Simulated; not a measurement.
# Al3Ru2: tests of the settings

The task here is to estimate one member of a computed series from the others.

Program: an electronic-structure code. Level of theory: DFT PBEsol, scalar-relativistic, plane waves, PAW for the base; runs at other levels say so in their headings and inputs. These are calculated values, not measurements.

2 further runs of the same task are left out: 1 that didn't finish, 1 set aside as unsound or not needed. Runs told in other sessions of the task aren't counted.

## The structure to begin with

Symmetry: I4/mmm, No. 139, tetragonal system. Conventional cell: a = 3.078 Å, b = 3.078 Å, c = 14.286 Å, α = 90.00°, β = 90.00°, γ = 90.00°. Al (site symmetry 4/mmm) has 8 Ru at 2.65 Å and 2 Al at 2.77 Å in its first shell of neighbours. Around Al (site symmetry 4mm) lie 5 Ru at 2.51 to 2.86 Å and 5 Al at 2.70 to 2.77 Å. Ru (site symmetry 4mm) has 9 Al at 2.51 to 2.86 Å in its first shell of neighbours.

As a file:

```xyz
5
Lattice="-1.5389 1.5389 7.1431 1.5389 -1.5389 7.1431 1.5389 1.5389 -7.1431" Properties=species:S:1:pos:R:3 pbc="T T T"
Al    0.0000    0.0000    0.0000
Al    0.0000    0.0000   11.5173
Al    0.0000    0.0000    2.7689
Ru    0.0000    0.0000    8.6556
Ru    0.0000    0.0000    5.6306
```

The structure comes from the Materials Project (structure only); it is used as listed.

## The base run, which the others are set against

File input.yaml:

```yaml
crystal:
  lattice:
    - [-1.538900875, 1.538900875, 7.14310203]
    - [1.538900875, -1.538900875, 7.14310203]
    - [1.538900875, 1.538900875, -7.14310203]
  atoms:
    - { symbol: Al, position: [0.0, 0.0, 0.0] }
    - { symbol: Al, position: [0.80618462, 0.80618462, 0.0] }
    - { symbol: Al, position: [0.19381538, 0.19381538, 0.0] }
    - { symbol: Ru, position: [0.60586857, 0.60586857, 0.0] }
    - { symbol: Ru, position: [0.39413143, 0.39413143, 0.0] }
basis:
  ecutwfc: 420
kpoints:
  mp_grid: { grid: [16, 16, 16] }
hamiltonian:
  xc: pbesol
scf:
  occupations: { method: gaussian, width: 0.1 }
output:
  forces: true
  stress: true
  eigenvalues: true
  populations: true
```

Its results, from an earlier run: -2642.0028 eV/atom at zero smearing, pressure -1.03 GPa, largest force 0.032 eV/Å, no gap on the mesh, in 6 SCF cycles and 70 s.

The first run:

File input.yaml:

```yaml
crystal:
  lattice:
    - [-1.538900875, 1.538900875, 7.14310203]
    - [1.538900875, -1.538900875, 7.14310203]
    - [1.538900875, 1.538900875, -7.14310203]
  atoms:
    - { symbol: Al, position: [0.0, 0.0, 0.0] }
    - { symbol: Al, position: [0.80618462, 0.80618462, 0.0] }
    - { symbol: Al, position: [0.19381538, 0.19381538, 0.0] }
    - { symbol: Ru, position: [0.60586857, 0.60586857, 0.0] }
    - { symbol: Ru, position: [0.39413143, 0.39413143, 0.0] }
basis:
  ecutwfc: 420
kpoints:
  mp_grid: { grid: [16, 16, 16] }
hamiltonian:
  xc: lda
scf:
  occupations: { method: gaussian, width: 0.1 }
output:
  forces: true
  stress: true
  eigenvalues: true
relax:
  adjacent_minimum: "off"
  f_tol: 0.01
  max_steps: 60
  cell: { stress_tol: 0.05 }
```

Started as:

```console
dft run input.yaml --threads 1 --pin off --max-ram 2560MiB --backend cpu --events-out ev --progress --plain --runs-dir out
```

Steps of the session up to this table: Relaxation, functional: LDA; Relaxing with functional PBEsol; Relaxation, functional: PBE; Relaxing with functional r2SCAN.

One of the session's tables, all rows but one given; the rest of the session is left out.

| functional | a (Å) | c (Å) | volume (Å³/atom) |
| --- | --- | --- | --- |
| LDA | 3.051 | 14.132 | 13.16 |
| PBEsol | 3.073 | 14.252 | 13.46 |
| PBE | 3.102 | 14.360 | 13.81 |
| r2SCAN | ? | ? | ? |

Q: Estimate the row for r2SCAN from the others.

**Answer.** a (Å): 3.077; c (Å): 14.274; volume (Å³/atom): 13.52. In the column «a (Å)» it lies between PBEsol (3.073) and PBE (3.102).

Wall times with 5 atoms in the input, where recorded: PBEsol single point, 37 s; PBEsol cell relaxation, 4.4 min; LDA cell relaxation, 5.1 min; PBE cell relaxation, 5.9 min; r2SCAN cell relaxation, 9.3 min. They ran on one thread of AMD EPYC (Zen 3) or Arm Neoverse V1. Each time covers all that its run computed. The hosts were shared, and the program was a development build.
